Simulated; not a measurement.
Space group I4/mmm (No. 139). a = 4.738 Å, b = 4.738 Å, c = 11.270 Å, α = 90.00°, β = 90.00°, γ = 90.00°
| atom | site | symmetry | x | y | z |
| --- | --- | --- | --- | --- | --- |
| Hg | 4e | 4mm | 0.0000 | 0.0000 | 0.1146 |
| Br | 4e | 4mm | 0.0000 | 0.0000 | 0.3426 |

Equation of state of this HgBr structure (not necessarily the ground state), with shape and atoms relaxed at each volume where symmetry leaves them free. All numbers below come from an electronic-structure code, DFT r2SCAN, scalar-relativistic, plane waves, PAW.

Cutoff 500 eV; k points 8×8×8 on the computed 4-atom cell (Γ-centred); Gaussian smearing, width 0.02 eV; no spin polarisation.

| V (Å³/atom) | E − E(largest V) (meV/atom) | P (GPa) | gap on mesh (eV) |
| --- | --- | --- | --- |
| 29.728 | 2.01 | 1.19 | 2.30 |
| 30.677 | -2.96 | 0.52 | 2.44 |
| 31.625 | -4.44 | 0.01 | 2.57 |
| 32.574 | -3.24 | -0.39 | 2.69 |
| 33.523 | 0.00 | -0.69 | 2.80 |

Task: Fit a third-order Birch–Murnaghan equation to E(V).

Result: V0 = 31.63 Å³/atom, B0 = 15 GPa, B0' = 8.0.

Spin-orbit coupling is left out, which matters for the bands of heavy elements.

Cost: 5 runs of about 5.7 core-minutes in all, on Intel Xeon 6975P-C (Granite Rapids) (shared hosts).